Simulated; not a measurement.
BiRh: computed properties

Level of theory: DFT PBEsol, scalar-relativistic, plane waves, PAW.

Cutoff 420 eV; k points 12×12×8 on the computed 4-atom cell (Γ-centred); Gaussian smearing, width 0.10 eV; no spin polarisation.

The structure is relaxed at this level of theory with its symmetry kept. Whether it is the stable form of this composition wasn't checked.

Symmetry: P6_3/mmc, No. 194, hexagonal system. Conventional cell: a = 4.111 Å, b = 4.111 Å, c = 5.636 Å, α = 90.00°, β = 90.00°, γ = 120.00°. Bi (site symmetry -6m2) is surrounded by 6 Rh at 2.76 Å. Rh (site symmetry -3m) has 6 Bi at 2.76 Å and 2 Rh at 2.82 Å as nearest neighbours.

* Volume per atom: 20.62 Å³
* Formation energy from the elements' standard states (uncorrected): -0.167 eV/atom
* Kohn–Sham band gap: none (metal)
* Density of states at the Fermi level: 2.60 states/eV per cell
* Löwdin character within 0.5 eV of the Fermi level: Rh 4d 54 %, Bi 6p 34 %
* Bulk modulus: 132 GPa
* Its pressure derivative: 5.1
* Bader charges (e): Bi (2 in the cell) 0.50, Rh (2 in the cell) -0.50

Spin-orbit coupling is left out, which matters for the bands of heavy elements.

Timing: 8 of the runs behind this took 2 to 79 s of wall time each (median 57 s), on 1 to 4 threads of Arm Neoverse V1 (where recorded). Some hosts were shared, and the program was a development build.
